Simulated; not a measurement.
Settings compared: Ba$_{2}$ZnAs$_{2}$

Run with:

```bash
dft run input.yaml --threads 1 --pin off --max-ram 2560MiB --backend cpu --events-out ev --progress --plain --runs-dir out
```

input.yaml:

```yaml
crystal:
  lattice:
    - [0.0, 0.0, 6.598194]
    - [6.75808, -3.46907, 3.299097]
    - [6.75808, 3.46907, -3.299097]
  atoms:
    - { symbol: Ba, position: [0.30525, 0.05533, 0.66583] }
    - { symbol: Ba, position: [0.69475, 0.94467, 0.33417] }
    - { symbol: Ba, position: [0.19475, 0.66583, 0.05533] }
    - { symbol: Ba, position: [0.80525, 0.33417, 0.94467] }
    - { symbol: As, position: [0.2974, 0.81087, 0.40567] }
    - { symbol: As, position: [0.7026, 0.18913, 0.59433] }
    - { symbol: As, position: [0.2026, 0.40567, 0.81087] }
    - { symbol: As, position: [0.7974, 0.59433, 0.18913] }
    - { symbol: Zn, position: [0.25, 0.5, 0.5] }
    - { symbol: Zn, position: [0.75, 0.5, 0.5] }
  symmetry: { tolerance: 0.0003 }
kpoints:
  mp_grid: { grid: [4, 4, 4], shift: [0, 0, 0] }
magnetization:
  spin_polarized: false
scf:
  occupations: { method: fermi_dirac, width: 0.01 }
hamiltonian:
  pseudopotentials: { kind: paw }
  xc: pbe
basis:
  ecutwfc: 420
output:
  forces: true
  stress: true
  eigenvalues: true
```

Origin of the cell: a database entry, scaled a little.

Output of this run (shortened):

```
Pseudopotentials: kind: paw
Pseudopotential: Ba, paw, valence charge 10, recommended cutoff 420 eV (normal), Ba.paw
Pseudopotential: As, paw, valence charge 15, recommended cutoff 420 eV (normal), As.paw
Pseudopotential: Zn, paw, valence charge 12, recommended cutoff 420 eV (normal), Zn.paw
Functional definition: PBE
  exchange = pbe_x(kappa = kappa, mu = beta*pi^2/3)
  correlation = pbe_c(beta = beta)
Crystal: 10 atoms, lattice volume = 309.379 Å³
Basis set: ecut = 420 eV, 6043 PW (Γ), exchange–correlation on 90×120×120 points (8 copies of the dense FFT grid, shifted against one another)
Bands: 75, of which v1, the nominal top of the filled ones, is band 62 counted from 1 (61 counted from 0)
Symmetry: 8 space group operations
Space group: Ibam (ITA 72), of the structure as read, at distance tolerance 2.0e-3 Å
[… 7 lines left out …]
Initial density: superposition of atomic densities (neutral atoms: chi_scale 0, normalization atom), corrected by the library's trained network
Functional: x = pbe(κ = 0.804, μ = 0.219515), c = pbe(β = 0.066725)
SCF iter   1: F=—  HF=-49870.507144 eV  Δρ=7.17e-4  dr2=1.25e-3  defer=11
SCF iter   2: F=—  HF=-49870.506656 eV  Δρ=4.26e-4  dr2=4.52e-4  defer=138
SCF iter   3: F=—  HF=-49870.506774 eV  Δρ=1.67e-4  dr2=7.80e-5  defer=85
SCF iter   4: F=—  HF=-49870.506830 eV  Δρ=6.48e-5  dr2=1.37e-5  defer=85
SCF iter   5: F=—  HF=-49870.506829 eV  Δρ=4.22e-5  dr2=4.04e-6  defer=85
SCF iter   6: F=—  HF=-49870.506829 eV  Δρ=1.50e-5  dr2=9.29e-7  defer=85
SCF iter   7: F=-49870.506829 eV  HF=-49870.506829 eV  Δρ=3.43e-6  dr2=5.89e-8
SCF 1 converged in 7 iterations: F = -49870.506829 eV  dr2 = 5.89e-8
SCF converged after 7 iterations
Free energy (F): -49870.506829 eV
Harris-Foulkes:  -49870.506829 eV  (|F-HF|=4.82e-8)
Internal energy: -49870.506829 eV  (E = F + TS)
E sigma→0 (E₀):  -49870.506829 eV
Fermi energy:    8.544750 eV
--- Per-component energies (eV) ---
  E_band       = -1135.579528
  E_kinetic    = 1350.729082
  E_local      = -14686.081061  (includes V_loc(G=0)·N_el)
  E_nonlocal   = -1230.163713
  E_hartree    = 7201.493723
  E_xc         = -1266.860728
  E_vxc        = -967.909451  (∫ρ·V_xc dr)
  E_paw        = -31897.531353  (= ΣΔE_a)
  E_vpaw       = -5.145412  (= ΣTr[D̂ρ^β])
  E_aug_tail   = -0.000696  (compensation charges beyond the density's cutoff)
  E_ewald      = -9342.092083
  E_smearing   = -0.000000  (= −TS)
  Σ components = -49870.506829   (vs F -49870.506829, Δ=0.00e0)
--- Forces (eV/Å), atoms counted from 1 ---
  atom   1  Ba     0.079137    -0.065349     0.000000
  atom   2  Ba    -0.079137     0.065349     0.000000
  atom   3  Ba     0.079137     0.065349     0.000000
  atom   4  Ba    -0.079137    -0.065349     0.000000
  atom   5  As    -0.013836     0.003929     0.000000
  atom   6  As     0.013836    -0.003929     0.000000
  atom   7  As    -0.013836    -0.003929     0.000000
  atom   8  As     0.013836     0.003929     0.000000
  atom   9  Zn     0.000000    -0.000000     0.000000
  atom  10  Zn    -0.000000     0.000000     0.000000
  max |Σ_I F_I| component: 1.39e-17 eV/Å
--- Stress (GPa, compression-positive) ---
        0.062976       0.000000       0.000000
        0.000000       0.081560      -0.000000
        0.000000      -0.000000       0.212879
  P = ⅓ Tr σ = 0.1191 GPa (1.191 kbar)
```

The same input was run again with these changes:

1. `scf.convergence.dr2_threshold` default → 1.0e-11
2. `basis.ecutwfc` 420 → "500 eV"; `accuracy` default → low
3. `basis.ecutrho_ratio` default → 12
4. `scf.eigensolver.kind` default → davidson; `basis.precision` default → f64; `crystal.symmetry` { tolerance: 0.0003 } → { detect: false }; `scf.mixing.preconditioner` default → local_kerker

| run | end | SCF iterations | P (GPa) | max force component (eV/Å) | moment (μB) | ΔE(σ→0) (meV/atom) |
| --- | --- | --- | --- | --- | --- | --- |
| base | converged | 7 | 0.12 | 0.079 | – | 0 |
| 1 | converged | 11 | 0.12 | 0.079 | – | 0.00 |
| 2 | converged | 7 | 0.12 | 0.079 | – | -0.61 |
| 3 | converged | 7 | 0.12 | 0.079 | – | 0.00 |
| 4 | converged | 7 | 0.12 | 0.079 | – | 0.00 |

Energies are compared only where functional, datasets, charge and starting cell are the same.

The base run took 15 s on 1 thread of AMD EPYC 9R14 (Zen 4) (shared host), peak memory 0.8 GiB, from the program's own first density.
